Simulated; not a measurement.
## Field gradients along an isostructural series (Fm-3)

Method: Kohn–Sham DFT, PBE, plane waves and PAW, scalar-relativistic, 420 eV cutoff. The cells come from the COD and the Materials Project (computed, not necessarily observed phases), with the atoms as given or relaxed (PBE, cell held). Spin–orbit coupling is left out, which moves gradients at and beside heavy atoms (Cs, Tl) by some per cent and at some sites by far more. All compounds take space group Fm-3 with the same Wyckoff sites and nearly the same cell shape, and differ in the element M (K, Tl, Rb, Cs). Sites are named by their Wyckoff letter. V_zz in 10²¹ V/m².

```csv
M,compound,source,cell edges (Å),first shell of B on h,B on h: V_zz (η),H on h: V_zz (η)
K,KB6H6,"COD, relaxed",10.629,"1 H at 1.20 Å, 5 B at 1.77–1.78 Å",-0.73 (0.08),1.92 (0.06)
Tl,TlB6H6,MP,10.663,"1 H at 1.20 Å, 5 B at 1.77–1.78 Å",?,?
Rb,RbB6H6,"COD, relaxed",10.850,"1 H at 1.20 Å, 5 B at 1.77–1.78 Å",-0.72 (0.07),1.92 (0.05)
Cs,CsB6H6,"COD, relaxed",11.281,"1 H at 1.20 Å, 5 B at 1.78 Å",-0.70 (0.05),1.93 (0.04)
```

Question: Estimate the values withheld for TlB6H6.

Answer: B on h: -0.75 (0.13); H on h: 1.95 (0.04). As the cell grows from KB6H6 to CsB6H6, |V_zz| mostly falls at B on h; the element changes along with the cell, so size needn't be the cause.

Run times: 4 timed runs behind this (inputs of 26 atoms) took 13 to 70 s of wall time each, on one thread of various AMD EPYC, Arm Neoverse and Intel Xeon processors. Launch command: `dft run input.yaml --threads 1 --pin off --max-ram 2560MiB --backend cpu --events-out ev --progress --plain --runs-dir out`. The hosts were shared with other jobs. The program was a development build.
